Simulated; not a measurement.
BP: relaxed-ion elastic tensor

Computed with an electronic-structure code, DFT PBE, scalar-relativistic, plane waves, PAW. Cutoff 420 eV, 12×12×6 k-points (Γ-centred), fixed occupations. No spin polarisation.

Equilibrium structure at this level:
```
B P
1.0
     3.19971    0.00000    0.00000
    -1.59985    2.77103    0.00000
     0.00000    0.00000    5.30553
B P
2 2
Direct
  0.66667 0.33333 0.50038
  0.33333 0.66667 0.00038
  0.66667 0.33333 0.87462
  0.33333 0.66667 0.37462
```

It was relaxed at this level from a Materials Project cell.

(1) Give the relaxed-ion elastic constants (GPa, Voigt order xx yy zz yz xz xy, on the Cartesian axes of the cell above).

(2) Is the crystal stable against homogeneous strain?

(3) And the moduli of a polycrystal (Hill averages)?

## Answers

(1)
C11 = 401.8, C12 = 57.1, C13 = 23.7, C22 = 401.8, C23 = 23.7, C33 = 449.3, C44 = 134.2, C55 = 134.2, C66 = 172.3 GPa; the others vanish.

(2) Yes: the least eigenvalue of the tensor is 134.2 GPa.

(3) B = 162 GPa, G = 162 GPa, E = 365 GPa, ν = 0.13.

The PBE elastic-constant run behind this (4 atoms in its input) took 1.9 min on one thread of AMD EPYC 9R45 (Zen 5), with a peak memory of 0.54 GiB. The host was shared with other jobs. The program was a development build.
